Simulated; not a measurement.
# Gradients around a point defect in Si3N4 with vanadium replacing Si

Defect: vanadium replacing Si, cell charge +1, 42 atoms; a supercell of Si3N4 (space group P6_3/m) built from an entry of the Crystallography Open Database (COD; perhaps a calculated or model structure), with the ions relaxed around the defect (PBE).

Space group Pm (No. 6); a = 7.6044, b = 8.7189, c = 7.6044 Å, β = 120.00°.

```csv
site,Wyckoff,site symmetry,x,y,z
V,1b,m,0.4044,0.5000,0.2388
Si2,2c,1,0.4087,0.1622,0.2320
Si4,2c,1,0.1702,0.3312,0.4102
Si5,1a,m,0.1733,0.0000,0.4061
Si7,1b,m,0.7719,0.5000,0.1692
Si8,2c,1,0.7667,0.1661,0.1720
Si10,2c,1,0.5943,0.3326,0.7668
Si11,1a,m,0.5930,0.0000,0.7664
Si13,1b,m,0.8299,0.5000,0.5982
Si14,2c,1,0.8259,0.1659,0.5940
Si16,2c,1,0.2319,0.3298,0.8248
Si17,1a,m,0.2317,0.0000,0.8250
N19,1b,m,0.2985,0.5000,0.9681
N20,2c,1,0.3006,0.1659,0.9708
N22,2c,1,0.3287,0.3247,0.3044
N23,1a,m,0.3296,0.0000,0.3005
N25,1b,m,0.0326,0.5000,0.3276
N26,2c,1,0.0279,0.1660,0.3301
N28,2c,1,0.7004,0.3334,0.0284
N29,1a,m,0.6988,0.0000,0.0283
N31,1b,m,0.6655,0.5000,0.6937
N32,2c,1,0.6688,0.1666,0.6980
N34,2c,1,0.9709,0.3331,0.6713
N35,1a,m,0.9702,0.0000,0.6704
N37,1b,m,0.6744,0.5000,0.3340
N38,2c,1,0.6675,0.1676,0.3332
N40,2c,1,0.3341,0.3336,0.6680
N41,1a,m,0.3327,0.0000,0.6660
```

One atom of each set is listed; the run and its k-mesh use a cell of 42 atoms with edges of 7.60, 7.60, 8.72 Å.

Method: Kohn–Sham DFT, PBE, plane waves and PAW, scalar-relativistic, 420 eV cutoff, Γ-centred 3×3×2 k-points, Fermi–Dirac smearing 0.01 eV, cell charge +1.

V_zz is the principal component of the electric field gradient with the largest magnitude, η = (V_xx − V_yy)/V_zz and C_Q = eQV_zz/h.

Moments used: Q(51V) = -52.00 mb; Q(14N) = 20.44 mb. A dash for C_Q marks nuclei without such a moment.

The last gradient column comes from a run on the pure host: its own cell of 14 atoms at the same lattice, PBE, 4×4×10 k-points, ions relaxed with PBE. Small differences can come from the two k-meshes. Its pressure is 6 GPa.

**Question.** List the sites by distance from the defect with their parameters.

**Answer.** The run is not spin-polarised.

```tsv
site	atoms alike	distance (Å)	V_zz (10²¹ V/m²)	η	C_Q (MHz)	V_zz (η) in the pure host
V	1	0.00	4.51	0.38	-5.67	Si 0.97 (0.42)
N22	2	1.79	-1.97	0.91	-0.974	-4.94 (0.07)
N19	1	1.80	1.42	0.54	0.704	-4.94 (0.07)
N37	1	1.80	-2.12	0.53	-1.05	-4.89 (0.00)
Si2	2	2.95	-1.57	0.83	–	0.97 (0.42)
N31	1	3.01	-4.42	0.07	-2.18	-4.94 (0.07)
Si13	1	3.02	-0.91	0.87	–	0.97 (0.42)
Si4	2	3.06	2.52	0.30	–	0.97 (0.42)
Si7	1	3.09	-1.01	0.51	–	0.97 (0.42)
Si11	1	5.60	0.94	0.47	–	0.97 (0.42)
N35	1	5.85	-4.94	0.07	-2.44	-4.94 (0.07)
```

The nearest sites are listed, then the nearest (where missing) and the farthest of each element: 11 of 28 sites, with |V_zz| up to 4.92 on the others.

Against the pure host, among the host's own atoms, the gradient tensor moves most on N19 at 1.80 Å, by 3.87 along its most changed direction (V_zz from -4.94 to 1.42, now along another axis); on N35, the farthest listed (5.85 Å), it moves by 0.02. On N19, Si2, Si13 and Si7 the largest value lies along another axis than in the host, so the two V_zz can't be compared directly.

The impurity has 4 N at 1.79–1.80 Å.

The defect repeats with the cell of 42 atoms, so it feels its images. Si11 and N35 lie about as near to a second image as to the first, so V_zz and η there (zeros too) aren't those beside a lone defect. The relaxation keeps the site symmetry m of the start, so the impurity can move only within its mirror plane; a start off the site could end lower. A uniform background compensates the cell's charge. The cell keeps the host's lattice, and with the defect in it the PBE pressure is 9 GPa (in a charged cell this depends on the convention for the mean potential). Where η is near 1 the sign of V_zz means little.

Run times: of two timed runs behind this (inputs of 14 to 42 atoms), the shorter took 13 s of wall time and the longer 6.3 min, on 1 to 4 threads of Arm Neoverse N1 or Arm Neoverse V2. Launch command of the longer: `dft run input.yaml --threads 1 --pin off --max-ram 3072MiB --backend cpu --events-out ev --progress --plain --runs-dir out`. The machines were shared with other jobs. The program was a development build.
